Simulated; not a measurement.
**NaNiO2**

Computed with an electronic-structure code (plane waves, PAW, 420 eV cutoff): PBE with spin–orbit coupling, two-component spinors, 14×14×8 k-mesh, Gaussian smearing of 0.05 eV; PAW files: the program's generated set soft_2.

```xyz
4
Lattice="2.7396 -1.4287 -0.0093 2.7396 1.4287 -0.0093 -2.0307 0.0000 5.2406" Properties=species:S:1:pos:R:3 pbc="T T T"
Na    1.7243    0.0000    2.6110
Ni    0.0000    0.0000    0.0000
O    -0.0473    0.0000    4.2131
O     3.4958    0.0000    1.0090
```

The chain of runs began from a cell as deposited in COD, expanded in volume.

Magnetic state: ferromagnetic, site spin moments Ni 0.73; O 0.18 μB, along [001] (Cartesian), which lowers the symmetry. The moments turned by 23° to (-0.39, 0.00, 0.92).

The pressure at this geometry is 0.0 GPa.

Task: Which orbitals carry the states at the Fermi level, and how many states are there?

Result: The filled and empty bands only just touch, so this is a zero-gap or semimetallic case rather than a good metal. Within 0.1 eV of it: O 2p 51 %, Ni 3d 45 % (shares among the projected shells). The density of states at the Fermi level is about 0.13 states/eV per cell, averaged over 0.3 eV.

Density of states (tetrahedra, averaged over 0.5 eV; states/eV per cell of 4 atoms; energy in eV from the Fermi level):

```json
{"E (eV)": "-6.60", "DOS": "0.63"}
{"E (eV)": "-6.10", "DOS": "2.26"}
{"E (eV)": "-5.60", "DOS": "3.75"}
{"E (eV)": "-5.10", "DOS": "3.63"}
{"E (eV)": "-4.60", "DOS": "3.21"}
{"E (eV)": "-4.10", "DOS": "2.86"}
{"E (eV)": "-3.60", "DOS": "2.48"}
{"E (eV)": "-3.10", "DOS": "2.48"}
{"E (eV)": "-2.60", "DOS": "2.30"}
{"E (eV)": "-2.10", "DOS": "3.37"}
{"E (eV)": "-1.60", "DOS": "5.12"}
{"E (eV)": "-1.10", "DOS": "3.23"}
{"E (eV)": "-0.60", "DOS": "2.38"}
{"E (eV)": "-0.10", "DOS": "0.34"}
{"E (eV)": "0.40", "DOS": "2.56"}
{"E (eV)": "0.90", "DOS": "2.86"}
{"E (eV)": "1.40", "DOS": "0.55"}
{"E (eV)": "1.90", "DOS": "0.00"}
{"E (eV)": "2.40", "DOS": "0.00"}
{"E (eV)": "2.90", "DOS": "0.00"}
{"E (eV)": "3.40", "DOS": "0.01"}
{"E (eV)": "3.90", "DOS": "0.07"}
{"E (eV)": "4.40", "DOS": "0.13"}
{"E (eV)": "4.90", "DOS": "0.20"}
{"E (eV)": "5.40", "DOS": "0.30"}
{"E (eV)": "5.90", "DOS": "0.41"}
```

Site moments are of spin, integrated over Gaussian weights of 0.5 Å, which gives about a tenth less on f atoms than spheres do. At this volume the filled and empty bands only touch, so this is a zero-gap semimetal rather than a metal, and a semilocal functional can cause such a touching. Compounds of this kind are often insulators, Mott or charge-transfer ones with an open 3d shell, so the metal found may come from the functional, which lacks a U or exact exchange, or from the structure. Only parallel moments were tried, so the real magnetic order may be another.

Time and hardware: the run behind this (4 atoms in its input, 2 SCF iterations) needed 6.4 min of wall time on 4 threads of Arm Neoverse V1, with a peak memory of 3.9 GiB. The command was `dft run input.yaml --threads 4 --pin off --max-ram 7168MiB --backend cpu --events-out ev --progress --plain --runs-dir out`. The host was shared, so the time is rough. The program was a development build.
